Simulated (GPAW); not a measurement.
Set up this calculation in GPAW 26.7.0, as an ASE script.

- Task: equation of state
- Functional: M06-L
- Potentials or basis: GPAW PAW data sets (gpaw-data 1.2.1)
- Cutoff: 600 eV
- Basis: pw
- k mesh: 12 × 12 × 12
- Occupations: fermi-dirac, width 0.05 eV
- Spin: no spin polarisation
- Maxiter: 150
- Eos scales: [0.94, 0.96, 0.98, 1.0, 1.02, 1.04, 1.06]

Ir:

```
CELL_PARAMETERS angstrom
0.00000 1.91560 1.91560
1.91560 0.00000 1.91560
1.91560 1.91560 0.00000
ATOMIC_POSITIONS crystal
Ir 0.00000 0.00000 0.00000
```

These files were run (other wordings do the same):

run.py

```python
from ase import Atoms
from ase.eos import EquationOfState
from ase.io import Trajectory
from ase.units import GPa
from gpaw import GPAW, PW

atoms = Atoms(['Ir'],
              cell=[[0.0, 1.9156, 1.9156],
                    [1.9156, 0.0, 1.9156],
                    [1.9156, 1.9156, 0.0]],
              scaled_positions=[[0.0, 0.0, 0.0]],
              pbc=True)

traj = Trajectory('eos.traj', 'w')
volumes, energies = [], []
for x in [0.94, 0.96, 0.98, 1.0, 1.02, 1.04, 1.06]:
    a = atoms.copy()
    a.set_cell(atoms.cell * x**(1 / 3), scale_atoms=True)
    calc = GPAW(mode=PW(600),
                xc='M06-L',
                kpts={'size': (12, 12, 12), 'gamma': True},
                occupations={'name': 'fermi-dirac', 'width': 0.05},
                nbands=16,
                convergence={'density': 1e-05, 'energy': 1e-05},
                maxiter=150,
                txt=f'eos-{x:.2f}.txt')
    a.calc = calc
    energies.append(a.get_potential_energy(force_consistent=True))
    volumes.append(a.get_volume())
    p = -a.get_stress()[:3].mean() / GPa
    calc.write(f'eos-{x:.2f}.gpw')
    traj.write(a)
    print(f'{x:.2f} {volumes[-1]:10.4f} A^3 {energies[-1]:14.6f} eV {p:9.3f} GPa', flush=True)

v0, e0, B = EquationOfState(volumes, energies, eos='birchmurnaghan').fit()
print(f'V0 = {v0:.4f} A^3, E0 = {e0:.6f} eV, B0 = {B / GPa:.2f} GPa')
```

Potentials or basis: GPAW PAW data sets (gpaw-data 1.2.1), pw.

Run with:

```sh
$ OMP_NUM_THREADS=1 python run.py
```

Results of the run:

```
Equilibrium volume : 13.76 Å³/atom (rough: see the caveat)
Bulk modulus       : 453 GPa (rough)
```

Caveat: the PAW data sets were made with another functional, which shifts forces and pressure a little.

Wall time 6.5 min on 1 thread of Arm Neoverse V1 (shared host), peak memory 0.71 GiB.
